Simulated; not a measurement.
# K2H6PbO6: the band gap up the ladder of functionals

An exercise on one series of results from a longer session: the logs are not shown, and one member is left open.

Code: an electronic-structure code. PAW datasets, plane waves. The values are computed, spin-unpolarised, and not measurements.

## The structure to begin with

The cell was relaxed beforehand with r2SCAN.

It is trigonal, R-3 (No. 148); conventional cell a = 6.644 Å, c = 12.820 Å, 10.89 Å³ an atom. K has 6 H at 2.74–3.05 Å and 9 O at 2.80–3.05 Å; H has 1 O at 0.98 Å; Pb has 6 O at 2.18 Å; O has 1 H at 0.98 Å.

Coordinates:

```
K H Pb O
1.0
     3.32176    1.91782    4.27319
    -3.32176    1.91782    4.27319
     0.00000   -3.83564    4.27319
K H Pb O
2 6 1 6
Direct
  0.71235 0.71235 0.71235
  0.28765 0.28765 0.28765
  0.19722 0.64197 0.74632
  0.74632 0.19722 0.64197
  0.64197 0.74632 0.19722
  0.80278 0.35803 0.25368
  0.25368 0.80278 0.35803
  0.35803 0.25368 0.80278
  0.00000 0.00000 0.00000
  0.20855 0.81972 0.68521
  0.68521 0.20855 0.81972
  0.81972 0.68521 0.20855
  0.79145 0.18028 0.31479
  0.31479 0.79145 0.18028
  0.18028 0.31479 0.79145
```

Set-up of the first run:

File input.yaml:

```yaml
crystal:
  lattice:
    - [3.3217595874, 1.917818792, 4.2731919172]
    - [-3.3217595874, 1.917818792, 4.2731919172]
    - [0.0, -3.8356375839, 4.2731919172]
  atoms:
    - { symbol: K, position: [0.7123500052, 0.7123500052, 0.7123500052] }
    - { symbol: K, position: [0.2876499948, 0.2876499948, 0.2876499948] }
    - { symbol: H, position: [0.1972182772, 0.6419749445, 0.7463153257] }
    - { symbol: H, position: [0.7463153257, 0.1972182772, 0.6419749445] }
    - { symbol: H, position: [0.6419749445, 0.7463153257, 0.1972182772] }
    - { symbol: H, position: [0.8027817228, 0.3580250555, 0.2536846743] }
    - { symbol: H, position: [0.2536846743, 0.8027817228, 0.3580250555] }
    - { symbol: H, position: [0.3580250555, 0.2536846743, 0.8027817228] }
    - { symbol: Pb, position: [0.0, 0.0, 0.0] }
    - { symbol: O, position: [0.2085452864, 0.8197188445, 0.6852127224] }
    - { symbol: O, position: [0.6852127224, 0.2085452864, 0.8197188445] }
    - { symbol: O, position: [0.8197188445, 0.6852127224, 0.2085452864] }
    - { symbol: O, position: [0.7914547136, 0.1802811555, 0.3147872776] }
    - { symbol: O, position: [0.3147872776, 0.7914547136, 0.1802811555] }
    - { symbol: O, position: [0.1802811555, 0.3147872776, 0.7914547136] }
kpoints:
  mp_grid: { grid: [6, 6, 6] }
  band_path:
    path:
      - [[0.0, 0.0, 0.0], [0.5, 0.5, 0.5], [0.699050936629, 0.300949063371, 0.5]]
      - [[0.5, -0.300949063371, 0.300949063371], [0.5, -5.123602816971e-17, -5.123602816971e-17], [0.0, 0.0, 0.0], [0.4004745316855, -0.4004745316855, -1.88258157445e-19]]
      - [[0.5995254683145, -6.471894368086e-17, 0.4004745316855], [0.5, -1.024720563394e-16, 0.5], [0.0, 0.0, 0.0]]
    npoints: 10
hamiltonian:
  xc: pbe
scf:
  occupations: { method: fermi_dirac, width: 0.02 }
  n_extra_bands: 7
output:
  forces: true
  stress: true
  eigenvalues: true
```

Steps of the session up to this table: PBE bands along the symmetry lines; Single point with r2SCAN; HSE06 at the same geometry; PBE+SOC at the same geometry; PBE0 at the same geometry.

One table of the session follows, with a row left open; its other results are not shown here.

```
  level  gap (eV)
    PBE      2.40
 r2SCAN      2.80
  HSE06      3.79
PBE+SOC         ?
   PBE0      4.53
```

**Question.** Estimate the row for PBE+SOC.

As computed: gap (eV): 2.41. In the column «gap (eV)» it lies between PBE (2.40) and r2SCAN (2.80).

Meshes: PBE 6×6×6, r2SCAN 6×6×6, HSE06 4×4×4, PBE+SOC 6×6×6, PBE0 4×4×4

In words: The gap runs from 2.40 eV (PBE) to 4.53 eV (PBE0). Against HSE06, PBE is short by 1.39 eV, at 63 % of it, and r2SCAN 74 %. PBE0 lies 0.74 eV above HSE06, which differs from it by screening the long-range exchange.

Caveats from the session: Warnings in the runs' records: stress scf threshold loose, stress exchange threshold loose.

Cost: 5 timed runs behind this (inputs of 15 atoms) took 3.6 s to 2 min of wall time each (median 46 s), on one NVIDIA H100 GPU, with 2 threads of AMD EPYC 7R13 (Zen 3). Among them: PBE band structure, 3.6 s; r2SCAN single point, 3.6 s; HSE06 single point, 88 s; PBE0 single point, 2 min. Each time covers all that its run computed. The hosts were shared, so the times are rough. The program was a development build.
